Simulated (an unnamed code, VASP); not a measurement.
## SrVO3: VASP beside the unnamed code

The input POSCAR:

```
SrVO3
1.0
    3.8403766576      0.0000000000      0.0000000000
    0.0000000000      3.8403766576      0.0000000000
    0.0000000000      0.0000000000      3.8403766576
Sr V O
1 1 3
Direct
    0.5000000000      0.5000000000      0.5000000000
    0.0000000000      0.0000000000      0.0000000000
    0.5000000000      0.0000000000      0.0000000000
    0.0000000000      0.5000000000      0.0000000000
    0.0000000000      0.0000000000      0.5000000000
```

The input INCAR.step1:

```
SYSTEM = SrVO3
PREC = Accurate
ENCUT = 520
ISMEAR = 0
SIGMA = 0.05
LREAL = .False.
LASPH = .True.
NELM = 100
NBANDS = 28
GGA = PE
ALGO = Normal
EDIFF = 1E-4
LWAVE = .True.
LCHARG = .False.
```

Contents of INCAR.step2:

```
SYSTEM = SrVO3
PREC = Accurate
ENCUT = 520
EDIFF = 1E-7
ISMEAR = 0
SIGMA = 0.05
LREAL = .False.
LASPH = .True.
NELM = 100
ALGO = Normal
ISIF = 2
LWAVE = .False.
LCHARG = .True.
METAGGA = R2SCAN
LMIXTAU = .True.
LELF = .True.
LVHAR = .True.
NBANDS = 28
ISTART = 1
```

Contents of KPOINTS:

```
Automatic mesh
0
Gamma
  8 8 8
  0 0 0
```

Input for the unnamed code:

```yaml
crystal:
  lattice:
    - [3.8403766576, 0.0, 0.0]
    - [0.0, 3.8403766576, 0.0]
    - [0.0, 0.0, 3.8403766576]
  atoms:
    - { symbol: Sr, position: [0.5, 0.5, 0.5] }
    - { symbol: V, position: [0.0, 0.0, 0.0] }
    - { symbol: O, position: [0.5, 0.0, 0.0] }
    - { symbol: O, position: [0.0, 0.5, 0.0] }
    - { symbol: O, position: [0.0, 0.0, 0.5] }
basis:
  ecutwfc: 500
  ecutrho_ratio: 4
kpoints:
  mp_grid: { grid: [8, 8, 8] }
hamiltonian:
  xc: r2scan
scf:
  occupations: { method: gaussian, width: 0.05 }
output:
  forces: true
  stress: true
  eigenvalues: true
```

Alike in both runs: task single point; functional r2SCAN; k mesh 8 × 8 × 8; occupations gaussian, width 0.05 eV; no spin polarisation.

|  | VASP | unnamed code |
| --- | --- | --- |
| version | VASP 6.6.1 | unnamed code |
| potentials or method | VASP PAW PBE potentials, release 64 (Sr_sv, V_sv, O) | scalar-relativistic, plane waves, PAW |
| plane-wave cutoff (eV) | 520 | 500 |
| valence electrons in the cell | 41 | 41 |

The unnamed code gave:

```
gap on the k mesh at the Fermi level (eV) : none
pressure (GPa)                            : -1.9
```

Task: Estimate VASP's values.

Result: gap on the k mesh at the Fermi level (eV): none; pressure (GPa): -1.0.

A gap of «none» marks a metal or a gap that the smearing closes.

Caveats: the PAW data sets were made with another functional, which shifts forces and pressure a little (VASP); an odd number of electrons without spin polarisation forces a metal; a magnetic or distorted state may lie lower; the run has no spin polarisation; semilocal functionals often make such compounds metallic where correlation or magnetic order opens a gap, which also shifts bond lengths.

Run times:

- unnamed code: 0.8 s of wall time on 4 threads of an AMD EPYC 9R45 (Zen 5), started by `dft run input.yaml --threads 4 --pin off --max-ram 7168MiB --backend cpu --events-out ev --progress --plain --runs-dir out`.

Each time is that of a single run on a host shared with other jobs, which can slow it. A time includes anything else that the run computed. The unnamed code was a development build.
